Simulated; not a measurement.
**SnS2 (1T): relaxing cell and atoms**

The task, for SnS2 (1T): 2 runs in a chain (relaxing cell and atoms).

Method: DFT LDA, scalar-relativistic, plane waves, PAW.

**The experiment to reproduce.**

Microscopy and diffraction on crystals grown by chemical vapour transport give a = 3.67 ± 0.02 Å (from high-resolution electron microscopy) and c = 5.89 ± 0.02 Å (from X-ray diffraction) [1]. Reference-card values matched to the diffraction pattern of a CVD film are a = 3.6486 Å and c = 5.8992 Å [2]. The two pairs differ by about 0.02 Å in a and 0.01 Å in c.

Piezoreflectance on the same kind of crystal places an excitonic transition at 2.289 eV at 300 K, and a fit to its temperature dependence gives 2.490 eV at 0 K [1]. Warming to room temperature thus lowers it by 0.20 eV. A static-lattice quasiparticle gap for this transition would lie above even the 0 K value, because zero-point motion and electron–hole binding both reduce the measured energy.

Optical absorption of a nanosheet film on glass at room temperature was read as indirect, with a gap of 2.24 eV from the square root of the absorption coefficient [3]. Diffuse reflectance of hydrothermal microspheres, analysed with a direct-gap Tauc plot, gives 2.14 eV [4]. This is doubtful as a direct gap, since it falls below the indirect one.

Spectroscopic ellipsometry on a 20 nm polycrystalline CVD film, transferred to quartz, gives a (mainly in-plane) refractive index of about 2.8 across the visible and infrared, and a Tauc–Lorentz critical point of the joint density of states at 3.91 eV [2]. No excitons were seen, which the paper explains by the indirect gap [2].

Second-harmonic generation from the same kind of film has a resonance at 2.95 eV, which may be associated with the lowest direct transition [2]. It lies roughly 0.7 eV above the room-temperature piezoreflectance feature, so the two probably have different origins.

Photoemission from an undoped atomic-layer-deposited film, referenced to C 1s at 284.8 eV, puts Sn 3d₅/₂ at 487.2 eV and 3d₃/₂ at 495.6 eV; antimony doping lowers both but keeps their 8.4 eV separation [5]. Nanoflakes, with energies calibrated against the Sn 3d and S 2p peaks, give 486.3 and 494.7 eV, with S 2p₃/₂ at 161.2 eV and 2p₁/₂ at 162.4 eV [6]. The uniform 0.9 eV offset in Sn 3d suggests a different energy reference or Fermi-level position.

Sources

[1] "Temperature Dependent Excitonic Transition Energy and Enhanced Electron-Phonon Coupling in Layered Ternary SnS2-xSex Semiconductors with Fully Tunable Stoichiometry" (2021, doi:10.3390/molecules26082184)
[2] "Broadband Optical Constants and Nonlinear Properties of SnS2 and SnSe2" (2021, doi:10.3390/nano12010141)
[3] "Enhanced Optical Response of SnS/SnS2 Layered Heterostructure" (2023, doi:10.3390/s23104976)
[4] "Z-Scheme Heterojunction of SnS2/Bi2WO6 for Photoreduction of CO2 to 100% Alcohol Products by Promoting the Separation of Photogenerated Charges" (2022, doi:10.3390/nano12122030)
[5] "SnS2 thin film with in-situ and controllable Sb doping via atomic layer deposition for optoelectronic applications" (2024, arXiv:2401.07607)
[6] "Breathable MOFs Layer on Atomically Grown 2D SnS2 for Stable and Selective Surface Activation" (2023, doi:10.1002/advs.202301002)

Compared below:

“Relating chemical bonding to physical properties: The origin of unexpected isotropic properties in layered materials”, 2018, arxiv:1807.00599 quotes, for a bulk crystal of SnS2 at 300 K: lattice constant a 3.6456 ± 0.0004 Å.

From “Chemical bonding origin of the unexpected isotropic physical properties in thermoelectric Mg3Sb2 and related materials”, 2018, pmc:6226478, for a bulk crystal of SnS2 at 300 K: lattice constant c 5.8934 ± 0.0011 Å.

The results are compared with them further down.

### Step 1. The system as given

The structure is trigonal, space group P-3m1 (No. 164). The conventional cell has a = 3.646 Å, b = 3.646 Å, c = 5.893 Å, α = 90.00°, β = 90.00°, γ = 120.00°. Sn (site symmetry -3m) has 6 S at 2.57 Å as nearest neighbours. S (site symmetry 3m) has 3 Sn at 2.57 Å as nearest neighbours.

Coordinates:

```cif
data_structure
_symmetry_space_group_name_H-M 'P 1'
_symmetry_Int_Tables_number 1
_cell_length_a 3.6456
_cell_length_b 3.6456
_cell_length_c 5.8934
_cell_angle_alpha 90.000
_cell_angle_beta 90.000
_cell_angle_gamma 120.000
_cell_volume 67.83
loop_
_atom_site_label
_atom_site_type_symbol
_atom_site_fract_x
_atom_site_fract_y
_atom_site_fract_z
_atom_site_occupancy
Sn1 Sn 0.00000 0.00000 0.00000 1
S1 S 0.33333 0.66667 0.25000 1
S2 S 0.66667 0.33333 0.75000 1
```

### Step 2. Cell and atoms relaxed at 0 GPa

The input, input.yaml:

```yaml
crystal:
  lattice:
    - [3.6456, 0.0, 0.0]
    - [-1.8228, 3.157182212, 0.0]
    - [0.0, 0.0, 5.8934]
  atoms:
    - { symbol: Sn, position: [0.0, 0.0, 0.0] }
    - { symbol: S, position: [0.3333333333, 0.6666666667, 0.25] }
    - { symbol: S, position: [0.6666666667, 0.3333333333, 0.75] }
scf:
  occupations: { method: gaussian, width: 0.03 }
output:
  forces: true
  stress: true
  eigenvalues: true
  write_density: true
  write_potential: true
  elf: true
  volumetric_format: npy
hamiltonian:
  xc: lda
basis:
  ecutwfc: 500
kpoints:
  mp_grid: { grid: [12, 12, 8] }
relax:
  f_tol: 0.002
  max_steps: 60
  cell: { stress_tol: 0.02, p_target: 0 }
```

On the command line:

```bash
$ dft run input.yaml --threads 2 --pin off --max-ram 6144MiB --backend cpu --events-out ev --progress --plain --runs-dir out
```

Standard output:

```text
Warning: RAYON_NUM_THREADS=2 ignored (pool sized by the plan → 2); use --threads N
Engine: dft, x86_64-unknown-linux-gnu
Pseudopotentials: kind: paw
Pseudopotential: Sn, paw, valence charge 14, recommended cutoff 420 eV (normal), Sn.paw
Pseudopotential: S, paw, valence charge 6, recommended cutoff 420 eV (normal), S.paw
Functional definition: SPW92
  exchange = slater_x
  correlation = pw_c
Crystal: 3 atoms, lattice volume = 67.832 Å³
Basis set: ecut = 500 eV, 1761 PW (Γ)
Bands: 17, of which v1, the nominal top of the filled ones, is band 13 counted from 1 (12 counted from 0)
Symmetry: 12 space group operations
Space group: P-3m1 (ITA 164), of the structure as read, at distance tolerance 4.1e-5 Å
k-points: 131 of 1152
Non-local potential: Sn, projectors of the file, l = 0: 2, l = 1: 2, l = 2: 2, l = 3: 2
Non-local potential: S, projectors of the file, l = 0: 2, l = 1: 2, l = 2: 2
PAW form: soft (Blöchl's): semilocal exchange-correlation on the pseudo side does not see the compensation charge
PAW frozen core: Sn, regenerated for the run's functional, and the local potential with it (the file was generated under x = pbe(κ = 0.804, μ = 0.2195149727645171), c = pbe(β = 0.06672455060314922))
PAW frozen core: S, regenerated for the run's functional, and the local potential with it (the file was generated under x = pbe(κ = 0.804, μ = 0.2195149727645171), c = pbe(β = 0.06672455060314922))
PAW one-centre angular grid: Sn, 590 points (default); XC on 64 Gauss nodes
PAW one-centre angular grid: S, 110 points (default); XC on 64 Gauss nodes
Initial density: superposition of atomic densities (neutral atoms: chi_scale 0, normalization atom), corrected by the library's trained network
Initial wavefunctions: pseudopotential atomic-orbital guess
Functional: x = slater, c = lda
SCF iter   1: F=—  HF=-7619.809110 eV  |F-HF|=—  |Δ(HF+E_count)|=         —  Δρ=7.56e-3  dr2=4.08e-2  ethr=1.77e-3  ⟨swp⟩=6.4  Hψ=13330  notcnv=0
preconditioner: auto → Resta (q_TF=auto, 2.325 Å⁻¹)  ε∞=3.1  [insulator: Δε(μ)=1.192 eV  Ē_g=15.914 eV  σ=0.030 eV  W_gap=1.00  n_scr=22 (ndim 8)  ℏωp=23.0 eV  f_vac=0.022  D(μ)=0.00/eV (n_scr^D=0)  ε∞_Penn≈3.1]
SCF iter   2: F=—  HF=-7619.796653 eV  |F-HF|=—  |Δ(HF+E_count)|=   1.25e-2  Δρ=3.44e-3  dr2=5.30e-3  ethr=1.57e-4  ⟨swp⟩=2.2  Hψ=3838  notcnv=0
SCF iter   3: F=—  HF=-7619.795055 eV  |F-HF|=—  |Δ(HF+E_count)|=   1.60e-3  Δρ=7.29e-4  dr2=2.91e-4  ethr=2.04e-5  ⟨swp⟩=2.0  Hψ=4410  notcnv=0
SCF iter   4: F=—  HF=-7619.794991 eV  |F-HF|=—  |Δ(HF+E_count)|=   6.35e-5  Δρ=2.15e-4  dr2=2.87e-5  ethr=1.12e-6  ⟨swp⟩=2.1  Hψ=3217  notcnv=0
SCF iter   5: F=—  HF=-7619.794991 eV  |F-HF|=—  |Δ(HF+E_count)|=   5.74e-7  Δρ=3.98e-5  dr2=1.43e-6  ethr=1.11e-7  ⟨swp⟩=2.2  Hψ=3011  notcnv=0
SCF iter   6: F=-7619.794991 eV  HF=-7619.794991 eV  |F-HF|=3.99e-8  |Δ(HF+E_count)|=   3.77e-7  Δρ=1.08e-5  dr2=9.03e-8  ethr=3.85e-10  ⟨swp⟩=7.4  Hψ=15845  notcnv=0
SCF 1 converged in 6 iterations: F = -7619.794991 eV  dr2 = 9.03e-8
relax step   1: F+E_penalty+E_count = -7619.79499109 eV  Δ(F+E_penalty+E_count) = +0.000e0 eV  max|allowed force component| = 8.884e-2 eV/Å  Δτ_max = 0.0000 Å  P = -1.329 GPa  Ω = 67.832 Å³  (6 SCF iters, dr2 threshold 1.00e-7 eV, accepted)
Crystal: 3 atoms, lattice volume = 65.041 Å³
Basis set: ecut = 500 eV, 1689 PW (Γ)
Initial density: handed on by an earlier stage of this run
Initial wavefunctions: those handed on with the density
iter 1 solved again at ethr=2.13e-5 eV; its pass at ethr=3.10e-3 eV (dr2=5.55e-3 eV) is discarded
SCF iter   1: F=—  HF=-7619.802497 eV  |F-HF|=—  |Δ(HF+E_count)|=         —  Δρ=2.37e-3  dr2=5.44e-3  ethr=2.13e-5  ⟨swp⟩=1.3  Hψ=14990  notcnv=0
preconditioner: auto → Resta (q_TF=auto, 2.342 Å⁻¹)  ε∞=3.1  [insulator: Δε(μ)=1.183 eV  Ē_g=16.049 eV  σ=0.030 eV  W_gap=1.00  n_scr=22 (ndim 8)  ℏωp=23.5 eV  f_vac=0.011  D(μ)=0.00/eV (n_scr^D=0)  ε∞_Penn≈3.1]
SCF iter   2: F=—  HF=-7619.800921 eV  |F-HF|=—  |Δ(HF+E_count)|=   1.58e-3  Δρ=1.11e-3  dr2=9.72e-4  ethr=2.09e-5  ⟨swp⟩=2.0  Hψ=2724  notcnv=0
SCF iter   3: F=—  HF=-7619.800604 eV  |F-HF|=—  |Δ(HF+E_count)|=   3.16e-4  Δρ=2.22e-4  dr2=4.36e-5  ethr=3.74e-6  ⟨swp⟩=2.0  Hψ=2935  notcnv=0
SCF iter   4: F=—  HF=-7619.800598 eV  |F-HF|=—  |Δ(HF+E_count)|=   6.00e-6  Δρ=6.00e-5  dr2=3.22e-6  ethr=1.68e-7  ⟨swp⟩=2.5  Hψ=3159  notcnv=0
SCF iter   5: F=-7619.800599 eV  HF=-7619.800598 eV  |F-HF|=3.77e-8  |Δ(HF+E_count)|=   2.07e-7  Δρ=1.70e-5  dr2=1.92e-7  ethr=1.15e-9  ⟨swp⟩=11.8  Hψ=18799  notcnv=0
SCF 2 converged in 5 iterations: F = -7619.800599 eV  dr2 = 1.92e-7
relax step   2: F+E_penalty+E_count = -7619.80059853 eV  Δ(F+E_penalty+E_count) = -5.607e-3 eV  max|allowed force component| = 2.324e-2 eV/Å  Δτ_max = 0.0357 Å  P = +0.540 GPa  Ω = 65.041 Å³  energy of the carried Pulay correction = +2.152e-4 eV  (5 SCF iters, dr2 threshold 3.00e-7 eV, accepted)
Crystal: 3 atoms, lattice volume = 65.462 Å³
Basis set: ecut = 500 eV, 1701 PW (Γ)
iter 1 solved again at ethr=2.55e-6 eV; its pass at ethr=3.10e-3 eV (dr2=6.63e-4 eV) is discarded
SCF iter   1: F=—  HF=-7619.803739 eV  |F-HF|=—  |Δ(HF+E_count)|=         —  Δρ=7.99e-4  dr2=6.46e-4  ethr=2.55e-6  ⟨swp⟩=2.1  Hψ=15491  notcnv=0
preconditioner: auto → Resta (q_TF=auto, 2.339 Å⁻¹)  ε∞=3.1  [insulator: Δε(μ)=1.155 eV  Ē_g=16.009 eV  σ=0.030 eV  W_gap=1.00  n_scr=22 (ndim 8)  ℏωp=23.4 eV  f_vac=0.013  D(μ)=0.00/eV (n_scr^D=0)  ε∞_Penn≈3.1]
SCF iter   2: F=—  HF=-7619.803559 eV  |F-HF|=—  |Δ(HF+E_count)|=   1.81e-4  Δρ=4.12e-4  dr2=1.38e-4  ethr=2.49e-6  ⟨swp⟩=2.0  Hψ=2670  notcnv=0
SCF iter   3: F=—  HF=-7619.803515 eV  |F-HF|=—  |Δ(HF+E_count)|=   4.37e-5  Δρ=7.45e-5  dr2=5.10e-6  ethr=5.31e-7  ⟨swp⟩=2.0  Hψ=3273  notcnv=0
SCF iter   4: F=—  HF=-7619.803514 eV  |F-HF|=—  |Δ(HF+E_count)|=   1.05e-6  Δρ=2.35e-5  dr2=3.59e-7  ethr=1.96e-8  ⟨swp⟩=2.6  Hψ=3216  notcnv=0
SCF iter   5: F=-7619.803514 eV  HF=-7619.803514 eV  |F-HF|=6.53e-9  |Δ(HF+E_count)|=   8.41e-9  Δρ=4.98e-6  dr2=2.05e-8  ethr=1.15e-9  ⟨swp⟩=9.9  Hψ=16483  notcnv=0
SCF 3 converged in 5 iterations: F = -7619.803514 eV  dr2 = 2.05e-8
relax step   3: F+E_penalty+E_count = -7619.80351386 eV  Δ(F+E_penalty+E_count) = -2.915e-3 eV  max|allowed force component| = 3.542e-2 eV/Å  Δτ_max = 0.0052 Å  P = +0.163 GPa  Ω = 65.462 Å³  energy of the carried Pulay correction = +1.822e-4 eV  (5 SCF iters, dr2 threshold 3.00e-7 eV, accepted)
Crystal: 3 atoms, lattice volume = 65.221 Å³
iter 1 solved again at ethr=3.23e-7 eV; its pass at ethr=3.10e-3 eV (dr2=8.39e-5 eV) is discarded
SCF iter   1: F=—  HF=-7619.804006 eV  |F-HF|=—  |Δ(HF+E_count)|=         —  Δρ=4.01e-4  dr2=4.24e-5  ethr=3.23e-7  ⟨swp⟩=3.0  Hψ=15229  notcnv=0
preconditioner: auto → Resta (q_TF=auto, 2.341 Å⁻¹)  ε∞=3.1  [insulator: Δε(μ)=1.088 eV  Ē_g=16.004 eV  σ=0.030 eV  W_gap=1.00  n_scr=22 (ndim 8)  ℏωp=23.4 eV  f_vac=0.012  D(μ)=0.00/eV (n_scr^D=0)  ε∞_Penn≈3.1]
SCF iter   2: F=—  HF=-7619.804003 eV  |F-HF|=—  |Δ(HF+E_count)|=   3.43e-6  Δρ=2.20e-4  dr2=1.30e-5  ethr=1.63e-7  ⟨swp⟩=1.0  Hψ=2227  notcnv=0
SCF iter   3: F=—  HF=-7619.804002 eV  |F-HF|=—  |Δ(HF+E_count)|=   1.67e-7  Δρ=1.38e-5  dr2=2.16e-7  ethr=5.02e-8  ⟨swp⟩=2.0  Hψ=3274  notcnv=0
SCF iter   4: F=-7619.804002 eV  HF=-7619.804002 eV  |F-HF|=1.79e-9  |Δ(HF+E_count)|=   2.44e-9  Δρ=5.91e-6  dr2=2.84e-8  ethr=4.59e-10  ⟨swp⟩=10.0  Hψ=15685  notcnv=0
SCF 4 converged in 4 iterations: F = -7619.804002 eV  dr2 = 2.84e-8
relax step   4: F+E_penalty+E_count = -7619.80400247 eV  Δ(F+E_penalty+E_count) = -4.886e-4 eV  max|allowed force component| = 3.772e-3 eV/Å  Δτ_max = 0.0101 Å  P = -0.006 GPa  Ω = 65.221 Å³  energy of the carried Pulay correction = +2.010e-4 eV  (4 SCF iters, dr2 threshold 1.19e-7 eV, accepted)
Crystal: 3 atoms, lattice volume = 65.114 Å³
iter 1 solved again at ethr=3.99e-8 eV; its pass at ethr=3.10e-3 eV (dr2=1.04e-5 eV) is discarded
SCF iter   1: F=—  HF=-7619.804033 eV  |F-HF|=—  |Δ(HF+E_count)|=         —  Δρ=1.22e-4  dr2=5.79e-6  ethr=3.99e-8  ⟨swp⟩=3.0  Hψ=14675  notcnv=0
preconditioner: auto → Resta (q_TF=auto, 2.341 Å⁻¹)  ε∞=3.2  [insulator: Δε(μ)=1.075 eV  Ē_g=16.002 eV  σ=0.030 eV  W_gap=1.00  n_scr=22 (ndim 8)  ℏωp=23.5 eV  f_vac=0.012  D(μ)=0.00/eV (n_scr^D=0)  ε∞_Penn≈3.2]
SCF iter   2: F=—  HF=-7619.804032 eV  |F-HF|=—  |Δ(HF+E_count)|=   2.46e-7  Δρ=6.56e-5  dr2=1.61e-6  ethr=2.23e-8  ⟨swp⟩=1.0  Hψ=2237  notcnv=0
SCF iter   3: F=—  HF=-7619.804031 eV  |F-HF|=—  |Δ(HF+E_count)|=   1.79e-6  Δρ=6.53e-6  dr2=3.41e-8  ethr=6.20e-9  ⟨swp⟩=2.8  Hψ=3320  notcnv=0
SCF iter   4: F=—  HF=-7619.804031 eV  |F-HF|=—  |Δ(HF+E_count)|=   9.71e-9  Δρ=2.05e-6  dr2=4.24e-9  ethr=1.31e-10  ⟨swp⟩=2.7  Hψ=3806  notcnv=0
SCF iter   5: F=-7619.804031 eV  HF=-7619.804031 eV  |F-HF|=9.28e-11  |Δ(HF+E_count)|=  5.30e-10  Δρ=6.88e-7  dr2=4.37e-10  ethr=5.81e-12  ⟨swp⟩=7.5  Hψ=11835  notcnv=0
SCF 5 converged in 5 iterations: F = -7619.804031 eV  dr2 = 4.37e-10
relax step   5: F+E_penalty+E_count = -7619.80403056 eV  Δ(F+E_penalty+E_count) = -2.809e-5 eV  max|allowed force component| = 4.592e-4 eV/Å  Δτ_max = 0.0028 Å  P = +0.003 GPa  Ω = 65.114 Å³  energy of the carried Pulay correction = +2.095e-4 eV  (5 SCF iters, dr2 threshold 1.51e-9 eV, accepted)
Initial wavefunctions: pseudopotential atomic-orbital guess (no wavefunctions were taken with the density)
iter 1 solved again at ethr=3.39e-7 eV; its pass at ethr=3.10e-3 eV (dr2=8.80e-5 eV) is discarded
SCF iter   1: F=—  HF=-7619.803838 eV  |F-HF|=—  |Δ(HF+E_count)|=         —  Δρ=2.53e-5  dr2=3.24e-8  ethr=3.39e-7  ⟨swp⟩=3.5  Hψ=19875  notcnv=0
eigensolver tolerance schedule: the retry pair's looser diagonalisation over-reported the residual by 2713.86 of it (diagonalisation noise at 0.42 of the residual, at the tolerance the schedule requests for it); recorded, not acted on — ethr = c·dr2/N_el stays at c = 1.0e-1
SCF iter   2: F=—  HF=-7619.803839 eV  |F-HF|=—  |Δ(HF+E_count)|=   1.01e-6  Δρ=1.30e-5  dr2=8.72e-9  ethr=1.25e-10  ⟨swp⟩=2.4  Hψ=3604  notcnv=0
SCF iter   3: F=—  HF=-7619.803839 eV  |F-HF|=—  |Δ(HF+E_count)|=   2.30e-8  Δρ=7.87e-7  dr2=1.35e-10  ethr=3.35e-11  ⟨swp⟩=1.0  Hψ=2227  notcnv=0
SCF iter   4: F=—  HF=-7619.803839 eV  |F-HF|=—  |Δ(HF+E_count)|=  6.37e-12  Δρ=1.27e-7  dr2=7.14e-12  ethr=1.00e-12  ⟨swp⟩=2.6  Hψ=4029  notcnv=0
SCF iter   5: F=-7619.803839 eV  HF=-7619.803839 eV  |F-HF|=0.00e0  |Δ(HF+E_count)|=  9.09e-13  Δρ=2.85e-8  dr2=6.09e-13  ethr=1.00e-12  ⟨swp⟩=5.6  Hψ=9157  notcnv=0
SCF 6 converged in 5 iterations: F = -7619.803839 eV  dr2 = 6.09e-13
relax step   6: F+E_penalty+E_count = -7619.80383934 eV  Δ(F+E_penalty+E_count) = +1.912e-4 eV  max|allowed force component| = 5.732e-4 eV/Å  Δτ_max = 0.0000 Å  P = +0.003 GPa  Ω = 65.114 Å³  stress off target by 4.18e-3 GPa  SCF on the basis re-selected at this cell (its energy is not comparable with the rows above)  (5 SCF iters)
basis re-selected at this cell: Δ(F+E_penalty+E_count) = +1.912e-4 eV, ΔP = -0.000 GPa vs the last step (what re-selecting the basis moved, of the pressure what is left beyond the Pulay correction that the steps carried, after the strain that the cell walked since its last selection, with what the two solves' SCF thresholds leave and, on support functions, any second-order correction that the steps lacked; it is no measure of the basis error at this ecutwfc). This SCF's stress stands 4.18e-3 GPa from its target on what of the cell is left free (relax.cell.stress_tol is 2.00e-2 GPa) and its largest allowed force component is 5.73e-4 eV/Å (relax.f_tol is 2.00e-3 eV/Å): within both
SCF converged after 5 iterations
Free energy (F): -7619.803839 eV
Harris-Foulkes:  -7619.803839 eV  (|F-HF|=0.00e0)
Internal energy: -7619.803839 eV  (E = F + TS)
E sigma→0 (E₀):  -7619.803839 eV
Fermi energy:    7.593149 eV
--- Per-component energies (eV) ---
  E_band       = -110.639274
  E_kinetic    = 403.360267
  E_local      = -1499.020586  (includes V_loc(G=0)·N_el)
  E_nonlocal   = 33.359990
  E_hartree    = 799.847488
  E_xc         = -570.071239
  E_vxc        = -272.722563  (∫ρ·V_xc dr)
  E_paw        = -5138.380244  (= ΣΔE_a)
  E_vpaw       = -375.311327  (= ΣTr[D̂ρ^β])
  E_aug_tail   = 0.000001  (compensation charges beyond the density's cutoff)
  E_ewald      = -1649.630809
  E_core_change = 0.731293  (= ΣΔE_core)
  E_smearing   = -0.000000  (= −TS)
  E_closure    = -0.000000  (closes the sum)
  Σ components = -7619.803839   (vs F -7619.803839, Δ=0.00e0)
--- Forces (eV/Å), atoms counted from 1 ---
  atom   1  Sn    -0.00000000     0.00000000     0.00000000
  atom   2  S      0.00000000     0.00000000     0.00057321
  atom   3  S     -0.00000000    -0.00000000    -0.00057321
  max |Σ_I F_I| component: 1.08e-19 eV/Å
--- Stress (GPa, compression-positive) ---
        0.001833       0.000000      -0.000000
        0.000000       0.001833      -0.000000
       -0.000000      -0.000000       0.004180
  P = ⅓ Tr σ = 0.0026 GPa (0.026 kbar)
--- Band table (eV; the first three rows and the last of 131) ---
  k-point 0: bands = ["-14.0193", "-14.0193", "-13.9674", "-13.9392", "-13.9392", "-7.1107", "-4.8547", "0.9526", "6.2092", "6.2092", "6.4640", "6.4640", "7.0516", "8.6233", "10.3092", "12.1979", "12.1979"]
  k-point 1: bands = ["-14.0193", "-14.0193", "-13.9673", "-13.9392", "-13.9392", "-7.0810", "-4.9297", "1.1114", "6.1811", "6.1811", "6.5032", "6.5032", "6.6300", "8.9451", "10.3281", "12.1416", "12.1416"]
  k-point 2: bands = ["-14.0193", "-14.0193", "-13.9672", "-13.9392", "-13.9392", "-7.0024", "-5.1120", "1.5344", "5.8367", "6.1325", "6.1325", "6.5792", "6.5792", "9.4561", "10.3721", "12.0116", "12.0116"]
  k-point 130: bands = ["-14.0439", "-14.0439", "-13.9398", "-13.9398", "-13.9105", "-4.4458", "-4.4458", "-0.4327", "2.5779", "2.5779", "3.0747", "6.6349", "6.6349", "9.9565", "12.0037", "12.0037", "13.7281"]
--- Relaxed structure (5 steps of the walk, 5 accepted, 1 SCFs on fresh bases) ---
  F+E_penalty+E_count = -7619.80383934 eV   max|allowed force component| = 5.732e-4 eV/Å   (the final SCF, on the basis selected at the relaxed cell)
  cell:  # Å, volume = 65.1138 Å³
    - [3.6319287051293845, 4.705696409473485e-33, -5.9682003242102726e-33]
    - [-1.8159643525646922, 3.145342523375968, -1.769035222045734e-32]
    - [-2.96863589329218e-33, -3.321161405620627e-32, 5.699909289478117]
  atoms:
    - { symbol: Sn, position: [-3.133487131891812e-34, 1.440314269352025e-35, 6.059312290389248e-35] }
    - { symbol: S, position: [0.3333333333333333, 0.6666666666666666, 0.25736512062974587] }
    - { symbol: S, position: [0.6666666666666665, 0.3333333333333333, 0.7426348793702541] }
```

Run time: 19 s. Hardware: 2 threads of AMD EPYC 9R14 (Zen 4), shared host; peak memory 0.53 GiB.

Step by step:

```
step  energy from step 1 (eV/cell)  largest force component (eV/Å)  pressure (GPa)  volume (Å³)
   1                        0.0000                          0.0888           -1.33        67.83
   2                       -0.0056                          0.0232            0.54        65.04
   3                       -0.0085                          0.0354            0.16        65.46
   4                       -0.0090                          0.0038           -0.01        65.22
   5                       -0.0090                          0.0005            0.00        65.11
   6                       -0.0088                          0.0006            0.00        65.11
```

Step 1 is the start. Step 6 repeats the geometry before it on a plane-wave basis chosen anew for that cell, so its energy need not be comparable with the rows above.

«Before» is this run's own start.

|  | before | after | change |
| --- | --- | --- | --- |
| a (Å) | 3.646 | 3.632 | -0.4 % |
| b (Å) | 3.646 | 3.632 | -0.4 % |
| c (Å) | 5.893 | 5.700 | -3.3 % |
| volume (Å³/atom) | 22.61 | 21.70 | -4.0 % |
| shortest distance (Å) | 2.569 | 2.559 | -0.4 % |
| space group (0.01 Å) | P-3m1 | P-3m1 | same |

Forces and stress were held to the start's 12 operations: a distortion of lower symmetry was not tested.

Density in a lattice plane of the grid's cell (edges 3.63 and 5.70 Å, at 0.000 of the third edge), which holds Sn.

Ten even steps from ' ' (0.01 e/Å³) to '@' (16.77 e/Å³):
```
**++::..                  ..::++
::....                      ....
                                
                                
                                
                                
                                
                                
                                
                                
                                
                                
                                
                                
                                
                                
                                
::....                      ....
**++::..                  ..::++
@@##--..                  ..--##
```
Columns run along the first of these edges and rows up along the second, over one cell in 16 and 20 even steps from the bottom left corner. Atoms in the plane (fractional): Sn at (1.00, 0.00).

ELF in the same plane.

Values, 12 rows by 8 columns:
```
0.06 0.17 0.26 0.32 0.31 0.32 0.26 0.17
0.27 0.25 0.37 0.60 0.63 0.60 0.37 0.25
0.16 0.20 0.44 0.70 0.74 0.70 0.44 0.20
0.04 0.09 0.35 0.67 0.74 0.67 0.35 0.09
0.01 0.03 0.13 0.33 0.41 0.33 0.13 0.03
0.01 0.01 0.03 0.06 0.07 0.06 0.03 0.01
0.01 0.03 0.13 0.33 0.41 0.33 0.13 0.03
0.04 0.09 0.35 0.67 0.74 0.67 0.35 0.09
0.16 0.20 0.44 0.70 0.74 0.70 0.44 0.20
0.27 0.25 0.37 0.60 0.63 0.60 0.37 0.25
0.06 0.17 0.26 0.32 0.31 0.32 0.26 0.17
0.00 0.05 0.26 0.20 0.13 0.20 0.26 0.05
```
Columns run along the first of these edges and rows up along the second, over one cell in 8 and 12 even steps from the bottom left corner. Atoms in the plane (fractional): Sn at (1.00, 0.00).

Both are smooth fields of the valence electrons: close to the nuclei they are not physical.

Maxima of ELF outside the ion cores: 0.93 beside S, off the lines to its neighbours, 0.9 Å from S; 0.88 on the S–Sn line, 0.8 Å from S.

[end of part 1 of 2]
